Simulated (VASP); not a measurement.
# AlP (F-43m) in VASP: a series of runs

The runs below take AlP through single point, with PBEsol.

Program: VASP 6.6.1. These are calculated values, not measurements. Logs are shortened: lines on timing, memory, paths and dates and some standing lists are left out, and cuts for length are marked.

## 1. The undisturbed crystal

The structure is cubic, space group F-43m (No. 216). The conventional cell has a = 5.451 Å, b = 5.451 Å, c = 5.451 Å, α = 90.00°, β = 90.00°, γ = 90.00°. Around P (site symmetry -43m) lie 4 Al at 2.36 Å. Al (site symmetry -43m) has 4 P at 2.36 Å as nearest neighbours.

## 2. Single point, PBEsol (grid = ENCUT=250 dk=0.45 cell=2x2x2 ISMEAR=0 SIGMA=0.05 LREAL=Auto EDIFF=1e-06)

Input file INCAR:

```
PREC = Accurate
ENCUT = 250
EDIFF = 1E-6
ISMEAR = 0
SIGMA = 0.05
LREAL = Auto
LASPH = True
NELM = 120
ALGO = Fast
ISIF = 2
LWAVE = False
LCHARG = False
GGA = PS
NBANDS = 40
```

Input file KPOINTS:

```
Automatic mesh
0
Gamma
  3 3 3
```

Input file POSCAR:

```
AlP
1.0
    0.0000000000      5.4510000000      5.4510000000
    5.4510000000      0.0000000000      5.4510000000
    5.4510000000      5.4510000000      0.0000000000
Al P
8 8
Direct
    0.3750000000      0.3750000000      0.3750000000
    0.0000000000      0.0000000000      0.0000000000
    0.0000000000      0.0000000000      0.5000000000
    0.0000000000      0.5000000000      0.0000000000
    0.5000000000      0.0000000000      0.0000000000
    0.5000000000      0.0000000000      0.5000000000
    0.5000000000      0.5000000000      0.0000000000
    0.5000000000      0.5000000000      0.5000000000
    0.3750000000      0.3750000000      0.8750000000
    0.3750000000      0.8750000000      0.3750000000
    0.3750000000      0.8750000000      0.8750000000
    0.8750000000      0.3750000000      0.3750000000
    0.8750000000      0.3750000000      0.8750000000
    0.8750000000      0.8750000000      0.3750000000
    0.8750000000      0.8750000000      0.8750000000
    0.0000000000      0.5000000000      0.5000000000
```

Potentials or basis: VASP PAW PBE potentials, release 64 (Al, P).

Run with:

```sh
$ cat potpaw_PBE.64/Al/POTCAR potpaw_PBE.64/P/POTCAR > POTCAR
$ mpirun -np 1 vasp_std > vasp.out
```

OUTCAR:

```text
PREC = Accurate
   ENCUT = 250
   EDIFF = 1E-6
   ISMEAR = 0
   LREAL = Auto
   LASPH = True
   NELM = 120
   ISIF = 2
   GGA = PS

 Found      6 irreducible k-points:

 Following reciprocal coordinates:
            Coordinates               Weight
  0.000000  0.000000  0.000000      1.000000
  0.333333  0.000000  0.000000      2.000000
  0.000000  0.333333  0.000000      6.000000
  0.333333  0.333333  0.000000      6.000000
 -0.333333  0.333333  0.000000      6.000000
  0.000000 -0.333333  0.333333      6.000000
   k-points           NKPTS =      6   k-points in BZ     NKDIM =      6   number of bands    NBANDS=     40
   number of dos      NEDOS =    301   number of ions     NIONS =     16
   total plane-waves  NPLWV =  64000
   dimension x,y,z NGX =    40 NGY =   40 NGZ =   40
   dimension x,y,z NGXF=    80 NGYF=   80 NGZF=   80
   ions per type =               8   8
   NGX,Y,Z   is equivalent  to a cutoff of   8.63,  8.63,  8.63 a.u.
   NGXF,Y,Z  is equivalent  to a cutoff of  17.25, 17.25, 17.25 a.u.
 SYSTEM =  unknown system
   PREC   = accura    normal or accurate (medium, high low for compatibility)
   ISTART =      0    job   : 0-new  1-cont  2-samecut
   ICHARG =      2    charge: 1-file 2-atom 10-const
   ISPIN  =      1    spin polarized calculation?
   LNONCOLLINEAR =      F non collinear calculations
   LSORBIT =      F    spin-orbit coupling
   LASPH  =      T    aspherical Exc in radial PAW
   ENCUT  =  250.0 eV  18.37 Ry    4.29 a.u.   9.94  9.94  9.94*2*pi/ulx,y,z
   NELM   =    120;   NELMIN=  2; NELMDL= -5     # of ELM steps
   EDIFF  = 0.1E-05   stopping-criterion for ELM
   LREAL  =      T    real-space projection
   EDIFFG = 0.1E-04   stopping-criterion for IOM
   NSW    =      0    number of steps for IOM
   IBRION =     -1    ionic relax: 0-MD 1-quasi-New 2-CG
   NFREE  =      0    steps in history (QN), initial steepest desc. (CG)
   ISIF   =      2    stress and relaxation
   ISYM   =      2    0-nonsym 1-usesym 2-fastsym
   POTIM  = 0.5000    time-step for ionic-motion
   TEBEG  =    0.0;   TEEND  =   0.0 temperature during run
   PSTRESS=    0.0 pullay stress
   NELECT =      64.0000    total number of electrons
   NUPDOWN=      -1.0000    fix difference up-down
   EMIN   =  10.00;   EMAX   =-10.00  energy-range for DOS
   EFERMI =   0.00;   METHOD = LEGACY
   ISMEAR =     0;   SIGMA  =   0.05  broadening in eV -4-tet -1-fermi 0-gaus
   EFERMI_NEDOS =   21; number of points for ismear=-14 and -15
   IALGO  =     68    algorithm
   IMIX   =      4    mixing-type and parameters
     AMIX     =   0.40;   BMIX     =  1.00
     AMIX_MAG =   1.60;   BMIX_MAG =  1.00
  volume/ion in A,a.u.               =      20.25       136.63
  Fermi-wavevector in a.u.,A,eV,Ry     =   0.953488  1.801831 12.369596  0.909140
  Thomas-Fermi vector in A             =   2.082148
   LORBIT       =      0    0 simple, 1 ext, 2 COOP (PROOUT), +10 PAW based schemes
   GGA     = PS    functional components
   LHFCALC =     F    Hartree Fock is set to
   AEXX    =    0.0000 exact exchange contribution
   IVDW    =     0    specifies the selected vdW correction
   LEPSILON=     F    determine dielectric tensor
   LRPA    =     F    only Hartree local field effects (RPA)
 non-spin polarized calculation
 RMM-DIIS sequential band-by-band and
 Gauss-broadening in eV      SIGMA  =   0.05
  energy-cutoff  :      250.00
  volume of cell :      323.94
 maximum number of plane-waves:      2904
   NGX = 19   NGY = 19   NGZ = 19

 number of electron      63.9999942 magnetization

 Free energy of the ion-electron system (eV)
  ---------------------------------------------------
  ext. energy  EPLUGINS =         0.00000000
  ---------------------------------------------------
  free energy    TOTEN  =       -82.86585178 eV

  energy without entropy =      -82.86251938  energy(sigma->0) =      -82.86418558

 E-fermi :   5.5624     XC(G=0):  -9.4124

 val. band max:        5.5386078524   @ k =   0.3333   0.0000   0.0000
 cond. band min:       5.7059286458   @ k =   0.3333   0.3333   0.0000
 fundamental gap:      0.1673207934
 Fermi energy:         5.5624482366

 k-point     1 :       0.0000    0.0000    0.0000
  band No.  band energies     occupation
      1      -7.7396      2.00000
      2      -6.0287      2.00000
      3      -5.5867      2.00000
      4      -5.5867      2.00000
      5      -4.9947      2.00000
      6      -4.6815      2.00000
[... 32 lines left out ...]
     39       7.1627      0.00000
     40       7.3209      0.00000

 k-point     2 :       0.3333    0.0000    0.0000
  band No.  band energies     occupation
      1      -7.6504      2.00000
      2      -5.9918      2.00000
      3      -5.5320      2.00000
      4      -5.5320      2.00000
      5      -5.3514      2.00000
      6      -4.8316      2.00000
[... 32 lines left out ...]
     39       7.9582      0.00000
     40       8.2687      0.00000

 k-point     3 :       0.0000    0.3333    0.0000
  band No.  band energies     occupation
      1      -7.5812      2.00000
      2      -6.3003      2.00000
      3      -5.6343      2.00000
      4      -5.5380      2.00000
      5      -5.0447      2.00000
      6      -4.9374      2.00000
[... 32 lines left out ...]
     39       7.7180      0.00000
     40       7.9474      0.00000

 k-point     4 :       0.3333    0.3333    0.0000
  band No.  band energies     occupation
      1      -7.5552      2.00000
      2      -6.1708      2.00000
      3      -5.6587      2.00000
      4      -5.6488      2.00000
      5      -5.3345      2.00000
      6      -4.9480      2.00000
[... 32 lines left out ...]
     39       8.2084      0.00000
     40       8.2551      0.00000

 k-point     5 :      -0.3333    0.3333    0.0000
  band No.  band energies     occupation
      1      -7.5156      2.00000
      2      -6.1637      2.00000
      3      -5.7040      2.00000
      4      -5.5806      2.00000
      5      -5.4812      2.00000
      6      -4.8637      2.00000
[... 32 lines left out ...]
     39       8.5902      0.00000
     40       8.7614      0.00000

 k-point     6 :       0.0000   -0.3333    0.3333
  band No.  band energies     occupation
      1      -7.4692      2.00000
      2      -6.2533      2.00000
      3      -6.0339      2.00000
      4      -5.3829      2.00000
      5      -5.2128      2.00000
      6      -4.9610      2.00000
[... 32 lines left out ...]
     39       8.5506      0.00000
     40       8.6534      0.00000

------------------------ aborting loop because EDIFF is reached ----------------------------------------

  FORCE on cell =-STRESS in cart. coord.  units (eV):
  Direction    XX          YY          ZZ          XY          YZ          ZX
  --------------------------------------------------------------------------------------
  -------------------------------------------------------------------------------------
  Total        4.4497674      4.4497674      4.4497674      0.8841713     -0.8841713      0.8841713
  in kB       22.0084448     22.0084448     22.0084448      4.3730905     -4.3730905      4.3730905
  external PRESSURE =      22.0084448 kB  Pullay stress =       0.0000000 kB

 VOLUME and BASIS-vectors are now :
 -----------------------------------------------------------------------------
  energy-cutoff  :      250.00
  volume of cell :      323.94
      direct lattice vectors                 reciprocal lattice vectors
     0.000000000  5.451000000  5.451000000    -0.091726289  0.091726289  0.091726289
     5.451000000  0.000000000  5.451000000     0.091726289 -0.091726289  0.091726289
     5.451000000  5.451000000  0.000000000     0.091726289  0.091726289 -0.091726289

 POSITION                                       TOTAL-FORCE (eV/Angst)
 -----------------------------------------------------------------------------------
      4.08825      4.08825      4.08825         0.732718     -0.732718     -0.732718
      0.00000      0.00000      0.00000        -0.454349      0.092916      0.092916
      2.72550      2.72550      0.00000        -0.092916      0.454349      0.092916
      2.72550      0.00000      2.72550        -0.092916      0.092916      0.454349
      0.00000      2.72550      2.72550         0.078240     -0.078240     -0.078240
      2.72550      5.45100      2.72550        -0.623494      0.623494     -0.945315
[... 8 lines left out ...]
      9.53925      9.53925      9.53925         0.031250     -0.031250     -0.031250
      5.45100      2.72550      2.72550        -0.008447      0.008447      0.008447
 -----------------------------------------------------------------------------------
    total drift:                                0.000131     -0.000064     -0.000065

  FREE ENERGIE OF THE ION-ELECTRON SYSTEM (eV)
  ---------------------------------------------------
  free  energy   TOTEN  =       -82.8658517810 eV

  energy  without entropy=      -82.8625193778  energy(sigma->0) =      -82.86418558
```

Wall time 24 s (1 thread of Intel Xeon 6975P-C (Granite Rapids), shared host); peak memory 0.23 GiB.

The run converged, but a check on its numbers failed (symmetry, net force, bounds or a known fault of this set-up), so they aren't taken as properties of the crystal.

Caveat: the cutoff lies under the usual one of these potentials, so the numbers hold a large basis-set error; the PAW data sets were made with another functional, which shifts forces and pressure a little.

## 3. Single point, PBEsol (grid = ENCUT=300 dk=0.45 cell=2x2x2 ISMEAR=0 SIGMA=0.05 LREAL=Auto EDIFF=1e-06)

Changes to INCAR since step 2:

```diff
@@ -1,3 +1,3 @@
 PREC = Accurate
-ENCUT = 250
+ENCUT = 300
 EDIFF = 1E-6
```

KPOINTS is that of step 2.

POSCAR is that of step 2.

Potentials or basis: VASP PAW PBE potentials, release 64 (Al, P).

Run with:

```sh
$ cat potpaw_PBE.64/Al/POTCAR potpaw_PBE.64/P/POTCAR > POTCAR
$ mpirun -np 1 vasp_std > vasp.out
```

It took 40 s on 1 thread of Intel Xeon 6975P-C (Granite Rapids), shared host; peak memory 0.31 GiB.

These settings aren't checked as converged: the numbers below hold their error.

What came out:

```
Free energy            : -82.9724 eV
Pressure               : 2.4 GPa
Largest force          : 1.299 eV/Å
Band gap on the k mesh : none (metal or under the smearing width)
```

Caveat: the cutoff is under 1.25 times the usual one of these potentials, so pressure, stress and relaxed cells hold a basis-set (Pulay) error; the PAW data sets were made with another functional, which shifts forces and pressure a little.

## 4. Single point, PBEsol (grid = ENCUT=350 dk=0.45 cell=2x2x2 ISMEAR=0 SIGMA=0.05 LREAL=Auto EDIFF=1e-06)

Changes to INCAR since step 3:

```diff
@@ -1,3 +1,3 @@
 PREC = Accurate
-ENCUT = 300
+ENCUT = 350
 EDIFF = 1E-6
```

KPOINTS is that of step 3.

POSCAR is that of step 3.

Potentials or basis: VASP PAW PBE potentials, release 64 (Al, P).

Run with:

```sh
$ cat potpaw_PBE.64/Al/POTCAR potpaw_PBE.64/P/POTCAR > POTCAR
$ mpirun -np 1 vasp_std > vasp.out
```

OUTCAR:

```text
PREC = Accurate
   ENCUT = 350
   EDIFF = 1E-6
   ISMEAR = 0
   LREAL = Auto
   LASPH = True
   NELM = 120
   ISIF = 2
   GGA = PS

 Found      6 irreducible k-points:

 Following reciprocal coordinates:
            Coordinates               Weight
  0.000000  0.000000  0.000000      1.000000
  0.333333  0.000000  0.000000      2.000000
  0.000000  0.333333  0.000000      6.000000
  0.333333  0.333333  0.000000      6.000000
 -0.333333  0.333333  0.000000      6.000000
  0.000000 -0.333333  0.333333      6.000000
   k-points           NKPTS =      6   k-points in BZ     NKDIM =      6   number of bands    NBANDS=     40
   number of dos      NEDOS =    301   number of ions     NIONS =     16
   total plane-waves  NPLWV = 110592
   dimension x,y,z NGX =    48 NGY =   48 NGZ =   48
   dimension x,y,z NGXF=    96 NGYF=   96 NGZF=   96
   ions per type =               8   8
   NGX,Y,Z   is equivalent  to a cutoff of  10.35, 10.35, 10.35 a.u.
   NGXF,Y,Z  is equivalent  to a cutoff of  20.70, 20.70, 20.70 a.u.
 SYSTEM =  unknown system
   PREC   = accura    normal or accurate (medium, high low for compatibility)
   ISTART =      0    job   : 0-new  1-cont  2-samecut
   ICHARG =      2    charge: 1-file 2-atom 10-const
   ISPIN  =      1    spin polarized calculation?
   LNONCOLLINEAR =      F non collinear calculations
   LSORBIT =      F    spin-orbit coupling
   LASPH  =      T    aspherical Exc in radial PAW
   ENCUT  =  350.0 eV  25.72 Ry    5.07 a.u.  11.76 11.76 11.76*2*pi/ulx,y,z
   NELM   =    120;   NELMIN=  2; NELMDL= -5     # of ELM steps
   EDIFF  = 0.1E-05   stopping-criterion for ELM
   LREAL  =      T    real-space projection
   EDIFFG = 0.1E-04   stopping-criterion for IOM
   NSW    =      0    number of steps for IOM
   IBRION =     -1    ionic relax: 0-MD 1-quasi-New 2-CG
   NFREE  =      0    steps in history (QN), initial steepest desc. (CG)
   ISIF   =      2    stress and relaxation
   ISYM   =      2    0-nonsym 1-usesym 2-fastsym
   POTIM  = 0.5000    time-step for ionic-motion
   TEBEG  =    0.0;   TEEND  =   0.0 temperature during run
   PSTRESS=    0.0 pullay stress
   NELECT =      64.0000    total number of electrons
   NUPDOWN=      -1.0000    fix difference up-down
   EMIN   =  10.00;   EMAX   =-10.00  energy-range for DOS
   EFERMI =   0.00;   METHOD = LEGACY
   ISMEAR =     0;   SIGMA  =   0.05  broadening in eV -4-tet -1-fermi 0-gaus
   EFERMI_NEDOS =   21; number of points for ismear=-14 and -15
   IALGO  =     68    algorithm
   IMIX   =      4    mixing-type and parameters
     AMIX     =   0.40;   BMIX     =  1.00
     AMIX_MAG =   1.60;   BMIX_MAG =  1.00
  volume/ion in A,a.u.               =      20.25       136.63
  Fermi-wavevector in a.u.,A,eV,Ry     =   0.953488  1.801831 12.369596  0.909140
  Thomas-Fermi vector in A             =   2.082148
   LORBIT       =      0    0 simple, 1 ext, 2 COOP (PROOUT), +10 PAW based schemes
   GGA     = PS    functional components
   LHFCALC =     F    Hartree Fock is set to
   AEXX    =    0.0000 exact exchange contribution
   IVDW    =     0    specifies the selected vdW correction
   LEPSILON=     F    determine dielectric tensor
   LRPA    =     F    only Hartree local field effects (RPA)
 non-spin polarized calculation
 RMM-DIIS sequential band-by-band and
 Gauss-broadening in eV      SIGMA  =   0.05
  energy-cutoff  :      350.00
  volume of cell :      323.94
 maximum number of plane-waves:      4909
   NGX = 23   NGY = 23   NGZ = 23

 number of electron      64.0000022 magnetization

 Free energy of the ion-electron system (eV)
  ---------------------------------------------------
  ext. energy  EPLUGINS =         0.00000000
  ---------------------------------------------------
  free energy    TOTEN  =       -82.99822571 eV

  energy without entropy =      -82.99489304  energy(sigma->0) =      -82.99655938

 E-fermi :   5.5548     XC(G=0):  -9.4124

 val. band max:        5.5309984384   @ k =   0.3333   0.0000   0.0000
 cond. band min:       5.6971420492   @ k =   0.3333   0.3333   0.0000
 fundamental gap:      0.1661436108
 Fermi energy:         5.5548386675

 k-point     1 :       0.0000    0.0000    0.0000
  band No.  band energies     occupation
      1      -7.7385      2.00000
      2      -6.0281      2.00000
      3      -5.5859      2.00000
      4      -5.5859      2.00000
      5      -4.9944      2.00000
      6      -4.6815      2.00000
[... 32 lines left out ...]
     39       7.1290      0.00000
[... 214 lines left out ...]
     39       8.5368      0.00000
     40       8.7462      0.00000

------------------------ aborting loop because EDIFF is reached ----------------------------------------

  FORCE on cell =-STRESS in cart. coord.  units (eV):
  Direction    XX          YY          ZZ          XY          YZ          ZX
  --------------------------------------------------------------------------------------
  -------------------------------------------------------------------------------------
  Total        5.0443595      5.0443595      5.0443595      0.8705068     -0.8705068      0.8705068
  in kB       24.9492832     24.9492832     24.9492832      4.3055060     -4.3055060      4.3055060
  external PRESSURE =      24.9492832 kB  Pullay stress =       0.0000000 kB

 VOLUME and BASIS-vectors are now :
 -----------------------------------------------------------------------------
  energy-cutoff  :      350.00
  volume of cell :      323.94
      direct lattice vectors                 reciprocal lattice vectors
     0.000000000  5.451000000  5.451000000    -0.091726289  0.091726289  0.091726289
     5.451000000  0.000000000  5.451000000     0.091726289 -0.091726289  0.091726289
     5.451000000  5.451000000  0.000000000     0.091726289  0.091726289 -0.091726289

 POSITION                                       TOTAL-FORCE (eV/Angst)
 -----------------------------------------------------------------------------------
      4.08825      4.08825      4.08825         0.737423     -0.737423     -0.737423
      0.00000      0.00000      0.00000        -0.453950      0.092614      0.092614
      2.72550      2.72550      0.00000        -0.092614      0.453950      0.092614
      2.72550      0.00000      2.72550        -0.092614      0.092614      0.453950
      0.00000      2.72550      2.72550         0.078044     -0.078044     -0.078044
      2.72550      5.45100      2.72550        -0.628118      0.628118     -0.949816
[... 8 lines left out ...]
      9.53925      9.53925      9.53925         0.031312     -0.031312     -0.031312
      5.45100      2.72550      2.72550        -0.000602      0.000602      0.000602
 -----------------------------------------------------------------------------------
    total drift:                                0.000027     -0.000014     -0.000014

  FREE ENERGIE OF THE ION-ELECTRON SYSTEM (eV)
  ---------------------------------------------------
  free  energy   TOTEN  =       -82.9982257101 eV

  energy  without entropy=      -82.9948930421  energy(sigma->0) =      -82.99655938
```

Wall time 35 s (1 thread of Intel Xeon 6975P-C (Granite Rapids), shared host); peak memory 0.31 GiB.

The run converged, but some of its settings lie outside the range that counts as converged, so its numbers aren't taken as properties of the crystal.

Results:

```yaml
Free_energy: -82.9982 eV
Pressure: 2.5 GPa
Largest_force: 1.300 eV/Å
Band_gap_on_the_k_mesh: none (metal or under the smearing width)
```

Caveat: the PAW data sets were made with another functional, which shifts forces and pressure a little.

## 5. Single point, PBEsol (grid = ENCUT=400 dk=0.45 cell=2x2x2 ISMEAR=0 SIGMA=0.05 LREAL=Auto EDIFF=1e-06)

Changes to INCAR since step 4:

```diff
@@ -1,3 +1,3 @@
 PREC = Accurate
-ENCUT = 350
+ENCUT = 400
 EDIFF = 1E-6
```

KPOINTS is that of step 4.

POSCAR is that of step 4.

Run with:

```sh
$ cat potpaw_PBE.64/Al/POTCAR potpaw_PBE.64/P/POTCAR > POTCAR
$ mpirun -np 1 vasp_std > vasp.out
```

Run time: 48 s. Hardware: 1 thread of Intel Xeon 6975P-C (Granite Rapids), shared host; peak memory 0.34 GiB.

The run converged, but some of its settings lie outside the range that counts as converged, so its numbers aren't taken as properties of the crystal.

What came out:

| Property | Result |
| --- | --- |
| Free energy | -83.0149 eV |
| Pressure | 2.5 GPa |
| Largest force | 1.300 eV/Å |
| Band gap on the k mesh | none (metal or under the smearing width) |

Caveat: the PAW data sets were made with another functional, which shifts forces and pressure a little.
